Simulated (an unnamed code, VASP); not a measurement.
One calculation of TiS, two programs

```
CELL_PARAMETERS angstrom
3.26717 0.00000 0.00000
-1.63359 2.82945 0.00000
0.00000 0.00000 3.21706
ATOMIC_POSITIONS crystal
Ti 0.66667 0.33333 0.00000
S 0.00000 0.00000 0.50000
```

The cell comes from a database or a generator and needn't be the stable form of this composition.

Alike in both runs: task single point; functional PBE; k mesh 6 × 6 × 6; occupations gaussian, width 0.1 eV; no spin polarisation.

|  | VASP | unnamed code |
| --- | --- | --- |
| version | VASP 6.6.1 | unnamed code |
| potentials or method | VASP PAW PBE potentials, release 64 (Ti_sv, S) | scalar-relativistic, plane waves, PAW |
| plane-wave cutoff (eV) | 520 | 420 |
| valence electrons in the cell | 18 | 18 |

The unnamed code gave:

| Quantity | Value |
| --- | --- |
| gap on the k mesh at the Fermi level (eV) | none |
| pressure (GPa) | 0.1 |

Task: Estimate VASP's values.

Result: gap on the k mesh at the Fermi level (eV): none; pressure (GPa): 0.2.

A gap of «none» marks a metal or a gap that the smearing closes. The functional is the same, so the differences come from potentials, cutoffs and numerics. The unnamed code warned: «structure_snapped_to_symmetry».

Caveats: the k mesh is coarse (spacing up to 0.37 Å⁻¹), so the values aren't converged.
